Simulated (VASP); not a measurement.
# WS2 in VASP: further runs

Aim: see how the results for WS2 move with the level of theory and the settings. Levels: LDA, PBEsol. Tasks: relaxation of cell and atoms.

All numbers are computed with VASP 6.6.1; they aren't measurements. Logs are shortened: lines on timing, memory, paths and dates and some standing lists are left out, and cuts for length are marked.

### Step 1. The structure

The cell holds a slab with vacuum, 3 atoms: a = 3.180 Å, b = 3.180 Å, c = 21.125 Å, α = 90.00°, β = 90.00°, γ = 120.00°.

### Step 2. Relaxation of cell and atoms, LDA

INCAR reads:

```
SYSTEM = WS2
PREC = Accurate
ENCUT = 600
EDIFF = 1E-6
ISMEAR = 0
SIGMA = 0.03
LREAL = .False.
LASPH = .True.
NELM = 80
ALGO = Normal
ISIF = 3
LWAVE = .False.
LCHARG = .False.
IBRION = 2
NSW = 90
EDIFFG = -0.01
LATTICE_CONSTRAINTS = .TRUE. .TRUE. .FALSE.
KPAR = 2
```

KPOINTS reads:

```
regular mesh
0
Gamma
  12 12 1
  0 0 0
```

POSCAR reads:

```
WS2
1.0
    3.1800000000      0.0000000000      0.0000000000
   -1.5900000000      2.7539607800      0.0000000000
    0.0000000000      0.0000000000     21.1250000000
S W
2 1
Direct
    0.3333333300      0.6666666700      0.4260355000
    0.3333333300      0.6666666700      0.5739645000
    0.6666666700      0.3333333300      0.5000000000
```

Potentials or basis: VASP PAW LDA potentials, release 64 (S, W_sv).

On the command line:

```
> cat potpaw_LDA.64/S/POTCAR potpaw_LDA.64/W_sv/POTCAR > POTCAR
> mpirun -np 2 vasp_std > vasp.out
```

OUTCAR:

```text
SYSTEM = WS2
   PREC = Accurate
   ENCUT = 600
   EDIFF = 1E-6
   ISMEAR = 0
   LREAL = .False.
   LASPH = .True.
   NELM = 80
   ISIF = 3
   IBRION = 2
   NSW = 90
   EDIFFG = -0.01

 ion  position               nearest neighbor table
   1  0.333  0.667  0.426-   3 2.41   3 2.41   3 2.41
   2  0.333  0.667  0.574-   3 2.41   3 2.41   3 2.41
   3  0.667  0.333  0.500-   1 2.41   2 2.41   1 2.41   2 2.41   1 2.41   2 2.41

  LATTYP: Found a hexagonal cell.
 ALAT       =     3.1800000000
 C/A-ratio  =     6.6430817610

  Lattice vectors:

 A1 = (   3.1800000000,   0.0000000000,   0.0000000000)
 A2 = (  -1.5900000000,   2.7539607800,   0.0000000000)
 A3 = (   0.0000000000,   0.0000000000,  21.1250000000)

Analysis of symmetry for initial positions (statically):
=====================================================================
 Subroutine PRICEL returns:
 Original cell was already a primitive cell.

 Routine SETGRP: Setting up the symmetry group for a
 hexagonal supercell.

 Subroutine GETGRP returns: Found 12 space group operations
 (whereof 12 operations were pure point group operations)
 out of a pool of 24 trial point group operations.

The static configuration has the point symmetry D_3h.

Analysis of symmetry for dynamics (positions and initial velocities):
=====================================================================
 Subroutine PRICEL returns:
 Original cell was already a primitive cell.

 Routine SETGRP: Setting up the symmetry group for a
 hexagonal supercell.

 Subroutine GETGRP returns: Found 12 space group operations
 (whereof 12 operations were pure point group operations)
 out of a pool of 24 trial point group operations.

The dynamic configuration has the point symmetry D_3h.

 Subroutine INISYM returns: Found 12 space group operations
 (whereof 12 operations are pure point group operations),
 and found     1 'primitive' translations

----------------------------------------------------------------------------------------

                                     Primitive cell

  volume of cell :     185.0042

  direct lattice vectors                    reciprocal lattice vectors
     3.180000000  0.000000000  0.000000000     0.314465409  0.181556689  0.000000000
    -1.590000000  2.753960780  0.000000000     0.000000000  0.363113377  0.000000000
     0.000000000  0.000000000 21.125000000     0.000000000  0.000000000  0.047337278

  length of vectors
     3.180000000  3.179999997 21.125000000     0.363113377  0.363113377  0.047337278

  position of ions in fractional coordinates (direct lattice)
     0.333333330  0.666666670  0.426035500
     0.333333330  0.666666670  0.573964500
     0.666666670  0.333333330  0.500000000

  ion indices of the primitive-cell ions
   primitive index   ion index
                 1           1
                 2           2
                 3           3

----------------------------------------------------------------------------------------

 KPOINTS: regular mesh

Automatic generation of k-mesh.
 Grid dimensions read from file:
 generate k-points for:   12   12    1

 Generating k-lattice:

  Cartesian coordinates                     Fractional coordinates (reciprocal lattice)
     0.026205451  0.015129724  0.000000000     0.083333333  0.000000000  0.000000000
     0.000000000  0.030259448  0.000000000     0.000000000  0.083333333  0.000000000
     0.000000000  0.000000000  0.047337278     0.000000000  0.000000000  1.000000000

  Length of vectors
     0.030259448  0.030259448  0.047337278

  Shift w.r.t. Gamma in fractional coordinates (k-lattice)
     0.000000000  0.000000000  0.000000000

 Subroutine IBZKPT returns following result:
 ===========================================

 Found     19 irreducible k-points:

 Following reciprocal coordinates:
            Coordinates               Weight
  0.000000  0.000000  0.000000      1.000000
  0.083333  0.000000  0.000000      6.000000
  0.166667  0.000000  0.000000      6.000000
  0.250000  0.000000  0.000000      6.000000
  0.333333  0.000000  0.000000      6.000000
  0.416667  0.000000  0.000000      6.000000
[... 11 lines left out ...]
  0.333333  0.250000  0.000000     12.000000
  0.333333  0.333333  0.000000      2.000000
   k-points           NKPTS =     19   k-points in BZ     NKDIM =     19   number of bands    NBANDS=     17
   number of dos      NEDOS =    301   number of ions     NIONS =      3
   total plane-waves  NPLWV = 141120
   dimension x,y,z NGX =    28 NGY =   28 NGZ =  180
   dimension x,y,z NGXF=    56 NGYF=   56 NGZF=  360
   ions per type =               2   1
   NGX,Y,Z   is equivalent  to a cutoff of  14.64, 14.64, 14.17 a.u.
   NGXF,Y,Z  is equivalent  to a cutoff of  29.28, 29.28, 28.33 a.u.
 SYSTEM =  WS2
   PREC   = accura    normal or accurate (medium, high low for compatibility)
   ISTART =      0    job   : 0-new  1-cont  2-samecut
   ICHARG =      2    charge: 1-file 2-atom 10-const
   ISPIN  =      1    spin polarized calculation?
   LNONCOLLINEAR =      F non collinear calculations
   LSORBIT =      F    spin-orbit coupling
   LASPH  =      T    aspherical Exc in radial PAW
   ENCUT  =  600.0 eV  44.10 Ry    6.64 a.u.   6.35  6.35 42.19*2*pi/ulx,y,z
   NELM   =     80;   NELMIN=  2; NELMDL= -5     # of ELM steps
   EDIFF  = 0.1E-05   stopping-criterion for ELM
   LREAL  =      F    real-space projection
   EDIFFG = -.1E-01   stopping-criterion for IOM
   NSW    =     90    number of steps for IOM
   IBRION =      2    ionic relax: 0-MD 1-quasi-New 2-CG
   NFREE  =      1    steps in history (QN), initial steepest desc. (CG)
   ISIF   =      3    stress and relaxation
   ISYM   =      2    0-nonsym 1-usesym 2-fastsym
   POTIM  = 0.5000    time-step for ionic-motion
   TEBEG  =    0.0;   TEEND  =   0.0 temperature during run
   PSTRESS=    0.0 pullay stress
   NELECT =      26.0000    total number of electrons
   NUPDOWN=      -1.0000    fix difference up-down
   EMIN   =  10.00;   EMAX   =-10.00  energy-range for DOS
   EFERMI =   0.00;   METHOD = LEGACY
   ISMEAR =     0;   SIGMA  =   0.03  broadening in eV -4-tet -1-fermi 0-gaus
   EFERMI_NEDOS =   21; number of points for ismear=-14 and -15
   IALGO  =     38    algorithm
   IMIX   =      4    mixing-type and parameters
     AMIX     =   0.40;   BMIX     =  1.00
     AMIX_MAG =   1.60;   BMIX_MAG =  1.00
  volume/ion in A,a.u.               =      61.67       416.16
  Fermi-wavevector in a.u.,A,eV,Ry     =   0.851149  1.608438  9.856796  0.724454
  Thomas-Fermi vector in A             =   1.967237
   LORBIT       =      0    0 simple, 1 ext, 2 COOP (PROOUT), +10 PAW based schemes
   GGA     = CA    functional components
   LHFCALC =     F    Hartree Fock is set to
   AEXX    =    0.0000 exact exchange contribution
   IVDW    =     0    specifies the selected vdW correction
   LEPSILON=     F    determine dielectric tensor
   LRPA    =     F    only Hartree local field effects (RPA)
 conjugate gradient relaxation of ions
 non-spin polarized calculation
 Gauss-broadening in eV      SIGMA  =   0.03
  energy-cutoff  :      600.00
  volume of cell :      185.00
 maximum number of plane-waves:      6213
 NGX is ok and might be reduce to    28
   NGX = 13   NGY = 13   NGZ = 85

--------------------------------------- Ionic step        1  -------------------------------------------

 number of electron      26.0000000 magnetization

 Free energy of the ion-electron system (eV)
  ---------------------------------------------------
  ext. energy  EPLUGINS =         0.00000000
  ---------------------------------------------------
  free energy    TOTEN  =       -26.11915614 eV

  energy without entropy =      -26.11915614  energy(sigma->0) =      -26.11915614

------------------------ aborting loop because EDIFF is reached ----------------------------------------

  FORCE on cell =-STRESS in cart. coord.  units (eV):
  Direction    XX          YY          ZZ          XY          YZ          ZX
  --------------------------------------------------------------------------------------
  -------------------------------------------------------------------------------------
  Total       -2.0611537     -2.0611537     -1.2399901      0.0000000      0.0000000     -0.0000000
  in kB      -17.8500470    -17.8500470    -10.7385886      0.0000000      0.0000000     -0.0000000
  external PRESSURE =     -15.4795609 kB  Pullay stress =       0.0000000 kB

 VOLUME and BASIS-vectors are now :
 -----------------------------------------------------------------------------
  energy-cutoff  :      600.00
  volume of cell :      185.00
      direct lattice vectors                 reciprocal lattice vectors
     3.180000000  0.000000000  0.000000000     0.314465409  0.181556689  0.000000000
    -1.590000000  2.753960780  0.000000000     0.000000000  0.363113377  0.000000000
     0.000000000  0.000000000 21.125000000     0.000000000  0.000000000  0.047337278
[... 186 lines left out ...]
 POSITION                                       TOTAL-FORCE (eV/Angst)
 -----------------------------------------------------------------------------------
     -0.00000      1.80548      8.99985         0.000000      0.000000      0.010796
     -0.00000      1.80548     12.12515        -0.000000      0.000000     -0.010796
      1.56359      0.90274     10.56250        -0.000000      0.000000      0.000000
 -----------------------------------------------------------------------------------
    total drift:                               -0.000002      0.000001      0.000000

  FREE ENERGIE OF THE ION-ELECTRON SYSTEM (eV)
  ---------------------------------------------------
  free  energy   TOTEN  =       -26.1536259908 eV

  energy  without entropy=      -26.1536259908  energy(sigma->0) =      -26.15362599

--------------------------------------- Ionic step        7  -------------------------------------------

 number of electron      26.0000001 magnetization

 Free energy of the ion-electron system (eV)
  ---------------------------------------------------
  ext. energy  EPLUGINS =         0.00000000
  ---------------------------------------------------
  free energy    TOTEN  =       -26.15364474 eV

  energy without entropy =      -26.15364474  energy(sigma->0) =      -26.15364474

 E-fermi :  -1.8673     XC(G=0):  -3.7898

 val. band max:       -2.1906362991   @ k =   0.3333   0.3333   0.0000
 cond. band min:      -0.1987478217   @ k =   0.3333   0.3333   0.0000
 fundamental gap:      1.9918884773
 Fermi energy:        -1.8672546084

 k-point     1 :       0.0000    0.0000    0.0000
  band No.  band energies     occupation
      1     -75.6401      2.00000
      2     -40.2016      2.00000
      3     -39.9804      2.00000
      4     -39.9804      2.00000
      5     -17.0783      2.00000
      6     -15.3470      2.00000
[... 9 lines left out ...]
     16       1.0488      0.00000
     17       1.0488      0.00000
[... 380 lines left out ...]
 POSITION                                       TOTAL-FORCE (eV/Angst)
 -----------------------------------------------------------------------------------
     -0.00000      1.80594      9.00085        -0.000000      0.000000     -0.003843
     -0.00000      1.80594     12.12415        -0.000000      0.000000      0.003843
      1.56399      0.90297     10.56250         0.000000     -0.000000      0.000000
 -----------------------------------------------------------------------------------
    total drift:                               -0.000002      0.000001      0.000000

  FREE ENERGIE OF THE ION-ELECTRON SYSTEM (eV)
  ---------------------------------------------------
  free  energy   TOTEN  =       -26.1536447396 eV

  energy  without entropy=      -26.1536447396  energy(sigma->0) =      -26.15364474

 reached required accuracy - stopping structural energy minimisation
```

Run time: 3.5 min. Hardware: 2 MPI ranks of Intel Xeon Platinum 8259CL at 2.50GHz (Skylake/Cascade Lake), shared host; peak memory 0.33 GiB.

What came out:

```yaml
Free_energy: -26.1536 eV
Relaxed_volume: 59.67 Å³/atom
Relaxed_cell: a = 3.128 Å, b = 3.128 Å, c = 21.125 Å, α = 90.00°, β = 90.00°, γ = 120.00°
Space_group_after_relaxing_to_0.05_Å: P-6m2 (No. 187)
Energy_gained_by_relaxing: 11.5 meV/atom
Ionic_steps: 7
Largest_force_after_relaxing: 0.004 eV/Å
Band_gap_on_the_k_mesh: 1.99 eV, direct
```

Forces in eV/Å, atoms in the order of the input:
```
S    0.000  0.000 -0.004
S    0.000  0.000  0.004
W    0.000  0.000  0.000
```

Step by step:
| step | energy change (eV) | largest force (eV/Å) | pressure (GPa) | volume (Å³) |
| --- | --- | --- | --- | --- |
| 1 | 0.0000 | 0.3940 | -1.55 | 185.00 |
| 2 | 0.0292 | 0.8585 | 2.57 | 172.94 |
| 3 | -0.0336 | 0.1036 | 0.04 | 179.79 |
| 4 | -0.0336 | 0.1139 | 0.06 | 179.68 |
| 5 | -0.0344 | 0.0443 | 0.03 | 179.25 |
| 6 | -0.0345 | 0.0108 | 0.00 | 178.91 |
| 7 | -0.0345 | 0.0038 | 0.02 | 179.00 |

Final structure:
```yaml
crystal:
  lattice:
    - [3.12798, 0.00000, 0.00000]
    - [-1.56399, 2.70891, 0.00000]
    - [0.00000, 0.00000, 21.12500]
  atoms:
    - { symbol: S, position: [0.33333, 0.66667, 0.42608] }
    - { symbol: S, position: [0.33333, 0.66667, 0.57392] }
    - { symbol: W, position: [0.66667, 0.33333, 0.50000] }
```

Caveat: spin-orbit coupling is left out, which moves the levels of the heavy elements. Zero-point motion and thermal expansion aren't in these numbers.

(Continued in part 2 of 2.)
